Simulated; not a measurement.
Structure: a 5-atom cell of RbNbO₃ from a published structure, at its r2SCAN minimum. The symmetry is Amm2 (No. 38, orthorhombic); conventional cell a = 3.982 Å, b = 5.864 Å, c = 5.906 Å, 13.79 Å³ an atom. Around Rb lie 12 O at 2.81–3.09 Å; around Nb lie 6 O at 1.85–2.32 Å; around O lie 2 Nb at 2.01 Å and 4 Rb at 2.81–3.09 Å; around O lie 2 Nb at 1.85–2.32 Å and 4 Rb at 2.84–2.93 Å.

```yaml
crystal:
  lattice:
    - [3.98161, 0.00000, 0.00000]
    - [0.00000, 2.93198, 2.95310]
    - [0.00000, -2.93198, 2.95310]
  atoms:
    - { symbol: Rb, position: [0.00000, 0.99777, 0.99777] }
    - { symbol: Nb, position: [0.50000, 0.51964, 0.51964] }
    - { symbol: O, position: [0.00000, 0.47406, 0.47406] }
    - { symbol: O, position: [0.50000, 0.48412, 0.96321] }
    - { symbol: O, position: [0.50000, 0.96321, 0.48412] }
```

3 runs of a PAW code on this cell differ in the functional (and in the settings that go with it). Levels are in eV from each run's valence top; v1 is the last filled band, c1 the first empty one.

Run A, mean stress 0.0 GPa (compression positive):
```
point     v2     v1    c1    c2
    Γ  -1.03  -0.86  2.81  3.36
    Y  -0.97  -0.30  4.65  4.87
    Z  -1.46  -1.41  3.39  4.64
```

Run B, mean stress -2.2 GPa (compression positive):
```
point     v2     v1    c1    c2
    Γ  -1.06  -0.89  4.51  5.10
    Y  -1.02  -0.31  6.55  6.79
    Z  -1.53  -1.48  5.14  6.55
```

Run C, mean stress -2.0 GPa (compression positive):
```
point     v2     v1    c1    c2
    Γ  -1.07  -0.90  3.76  4.33
    Y  -1.02  -0.31  5.77  6.01
    Z  -1.53  -1.47  4.38  5.77
```

Q: Match the runs to r2SCAN, HSE06, PBE0.

A: A is r2SCAN, B is PBE0, C is HSE06. In order of the gap: r2SCAN 2.81, HSE06 3.76, PBE0 4.51 eV. The stress vanishes for r2SCAN, which relaxed the cell.

Spin-unpolarised calculation; the starting structure is a published one, and the numbers are computed.

The runs are scalar-relativistic, without spin-orbit coupling.

The program warns that its thresholds are loose for a hybrid's stress.

The meshes of the hybrids are coarse, so their gaps aren't converged to the digits shown.
